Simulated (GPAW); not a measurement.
Runs of GPAW 26.7.0 on CdS (Greenockite). Symmetry: P6_3mc, No. 186, hexagonal system. Conventional cell: a = 4.150 Å, b = 4.150 Å, c = 6.737 Å, α = 90.00°, β = 90.00°, γ = 120.00°. Around Cd (site symmetry 3m) lie 4 S at 2.53 to 2.54 Å. S (site symmetry 3m) has 4 Cd at 2.53 to 2.54 Å as nearest neighbours. 

| task | level | potentials or basis | cell | cutoff (eV) | smearing | response ecut | maxiter | response k mesh | response bands | kernels | gap on the mesh (eV) | pressure (GPa) | largest force (eV/Å) |
| --- | --- | --- | --- | --- | --- | --- | --- | --- | --- | --- | --- | --- | --- |
| dielectric tensor | AM05 | PAW data sets generated in the run's folder for this functional, pw | as given | 450 | fermi-dirac 0.001 eV | 80 eV | 150 | 9 × 9 × 5 | 58 | ["RPA"] | 1.16 | - | - |
| dielectric tensor | RPBE | the program's PAW data sets (release 1.2.1) made for this functional, pw | as given | 450 | fermi-dirac 0.001 eV | 80 eV | 150 | 9 × 9 × 5 | 58 | ["RPA"] | 1.36 | - | - |
| relaxation of cell and atoms | PBEsol | PAW data sets generated in the run's folder for this functional, pw | relaxed to 2 GPa | 600 | fermi-dirac 0.05 eV | - | 150 | - | - | - | 1.14 | 2.0 | - |
| relaxation of cell and atoms | PBEsol | PAW data sets generated in the run's folder for this functional, pw | relaxed to 5 GPa | 600 | fermi-dirac 0.05 eV | - | 150 | - | - | - | 1.22 | 5.0 | 0.01 |
| dielectric tensor | PBEsol | PAW data sets generated in the run's folder for this functional, pw | as given | 450 | fermi-dirac 0.001 eV | 80 eV | 150 | 9 × 9 × 5 | 58 | ["RPA"] | 1.04 | - | - |
| dielectric tensor | LDA | the program's PAW data sets (release 1.2.1) made for this functional, pw | as given | 450 | fermi-dirac 0.001 eV | 80 eV | 150 | 9 × 9 × 5 | 58 | ["RPA"] | 0.89 | - | - |
| single point | LDA | the program's PAW data sets (release 1.2.1) made for this functional, pw | as given | 500 | fermi-dirac 0.05 eV | - | 120 | - | - | - | 0.89 | -3.6 | 0.06 |
| relaxation of cell and atoms | PBEsol | PAW data sets generated in the run's folder for this functional, pw | relaxed to 30 GPa | 600 | fermi-dirac 0.05 eV | - | 150 | - | - | - | 0.90 | 29.9 | - |
| relaxation of cell and atoms | PBEsol | PAW data sets generated in the run's folder for this functional, pw | relaxed | 600 | fermi-dirac 0.05 eV | - | 150 | - | - | - | 1.08 | -0.1 | - |
| relaxation of cell and atoms | PBEsol | PAW data sets generated in the run's folder for this functional, pw | relaxed to 10 GPa | 600 | fermi-dirac 0.05 eV | - | 150 | - | - | - | (b) | 10.0 | 0.02 |
| relaxation of cell and atoms | PBEsol | PAW data sets generated in the run's folder for this functional, pw | relaxed to 20 GPa | 600 | fermi-dirac 0.05 eV | - | 150 | - | - | - | (a) | 20.0 | 0.02 |

Alike in all rows: no spin polarisation; k mesh 6 × 6 × 3.

Question: Fill in the values left out.

Answer: (a) 1.47; (b) 1.33.

Caveats: the real-space grid changes only in steps as the cell moves (some runs); the long-wavelength limit can be off by several per cent where d states take part (some runs); an odd mesh through Γ misses points on the zone boundary, where band edges often lie (some runs); the cutoff is short for stress and forces, so pressures can be off by a GPa or more (some runs).

A k mesh can miss the band edges, and the runs leave out spin-orbit coupling on Cd.

Runs at the PBE level aren't shown here.

Timing: 11 timed runs behind this (inputs of 4 atoms) took 58 s to 15 min of wall time each (median 4.6 min), on one thread of various Arm Neoverse and Intel Xeon processors. Of these: LDA single point, 58 s; PBEsol cell relaxation (6 runs), 4.6 to 15 min each. Each time covers all that its run computed. The hosts were shared with other jobs, which can slow a run.
